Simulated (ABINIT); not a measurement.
## TlBi2: single point with r2SCAN

Crystal: TlBi2.

```
Bi Tl
1.0
     5.70866    0.00000    0.00000
    -2.85433    4.94385    0.00000
     0.00000    0.00000    3.39376
Bi Tl
2 1
Cartesian
  0.0000 3.2959 1.6969
  2.8543 1.6479 1.6969
  0.0000 0.0000 0.0000
```

The cell is a database's computed one.

| Item | Value |
| --- | --- |
| Program | ABINIT 10.8.3 (patched build) |
| Task | single point |
| Functional | r2SCAN |
| Potentials or basis | PseudoDojo NC SR PBE v0.4.1 standard |
| Cutoff | 1088 eV |
| k mesh | 5 × 5 × 6 |
| Occupations | fermi-dirac, width 0.05 eV |
| Spin | no spin polarisation |

```json
{
  "Pressure": "-0.8 GPa",
  "Band gap on the k mesh": "none (metal or under the smearing width)",
  "Valence electrons inside the program's atomic spheres": "Bi 10.77; Tl 9.44"
}
```

Stress tensor (GPa, compression positive):
```
 0.38  0.00  0.00
 0.00  0.38  0.00
 0.00  0.00 -3.24
```

Levels at points of the mesh, in eV from the Fermi level:
```csv
k point,band 18,band 19,band 20,band 21,band 22,band 23,band 24,band 25,band 26
"(0.00, 0.00, 0.00)",-6.50,-3.19,-3.19,-1.70,-1.70,2.35,5.45,6.64,6.64
"(0.00, 0.00, 0.50)",-6.40,-2.40,-1.87,-1.77,-1.77,-0.13,1.67,1.67,2.38
```

It took 4.3 min on 4 MPI ranks on Intel(R) Xeon(R) 6975P-C (Granite Rapids), on a shared host, peak memory 1.3 GiB a rank.

Caveat: a meta-GGA on potentials with a model core is unreliable; the potentials were made for another functional, which shifts forces and pressure; spin-orbit coupling is left out, which moves the levels of the heavy elements.
